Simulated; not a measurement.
## LaNiO₃

The computed numbers are results of PBE+U (U_eff = 6.2 eV on Ni 3d), scalar-relativistic (collinear spin) in a plane-wave PAW code at 420 eV, 6×6×6 k-mesh, Gaussian smearing of 0.05 eV. The datasets are the program's generated set soft_2.

```
La Ni O
1.0
     2.80003    1.61660    4.39852
    -2.80003    1.61660    4.39852
     0.00000   -3.23320    4.39852
La Ni O
2 2 6
Cartesian
  0.0000 0.0000 3.2989
  0.0000 0.0000 9.8967
  0.0000 0.0000 0.0000
  0.0000 0.0000 6.5978
  0.3811 1.6166 7.6974
  -1.5906 -0.4783 7.6974
  1.2095 -1.1383 7.6974
  -0.3811 -1.6166 5.4982
  1.5906 0.4783 5.4982
  -1.2095 1.1383 5.4982
```

The chain of runs began from a cell as deposited in COD, expanded in volume.

The geometry is fixed. Moments are started on Ni in several ways. Signs follow the order of those atoms.

The starts:
- ferromagnetic
- no spin polarisation
- antiferromagnetic in the cell, signs +-

(1) Which start ends lowest, and how far above it lies the solution without spin polarisation?

Answer:

(1) Lowest, alike within 0.5 meV/atom: ferromagnetic; antiferromagnetic in the cell, signs +- (which ended parallel). Without spin polarisation the energy is 188 meV/atom higher.

```csv
start,largest typed moment (μB),ΔE (meV/atom),gap on the mesh (eV),P (GPa),final spin moments (μB)
ferromagnetic,1.51*,0.0,metal,0.0,Ni 1.38; O -0.14
no spin polarisation,0.00,187.7,metal,-5.1,none
"antiferromagnetic in the cell, signs +-",3.00*,0.0,metal,0.0,Ni -1.38; O 0.14
```

A star marks runs that didn't start from the typed moments alone: they went on from the state of an earlier run.

These starts lost their opposed signs and ended with parallel moments: antiferromagnetic in the cell, signs +-.

The atoms aren't at rest in: no spin polarisation (forces up to 0.18 eV/Å), so relaxing would lower that row.

Without spin polarisation the pressure is 5.0 GPa lower than in the lowest state, so the magnetic solution wants the larger cell.

Only orders that fit these small cells were tried, so the real crystal's order may be another.

With a Hubbard U or exact exchange the result depends on the state in which the open shell ends, and a lower one can't be excluded. Scalar-relativistic only: spin–orbit splittings of the heavy atoms' levels are missing. Site moments are of spin, integrated over atomic spheres.

Cost: 5 of the runs behind this (inputs of 10 atoms) took 16 to 74 s of wall time each (median 32 s), on 4 threads of AMD EPYC 7R43 (Zen 3). For example: PBE+U single point (3 runs), 16 to 32 s each; PBE+U fixed-volume relaxation, 52 s. Launch command: `dft run input.yaml --threads 4 --pin off --max-ram 8192MiB --backend cpu --events-out ev --progress --plain --runs-dir out`. This isn't a like-for-like benchmark. The hosts were shared, and the program was a development build.
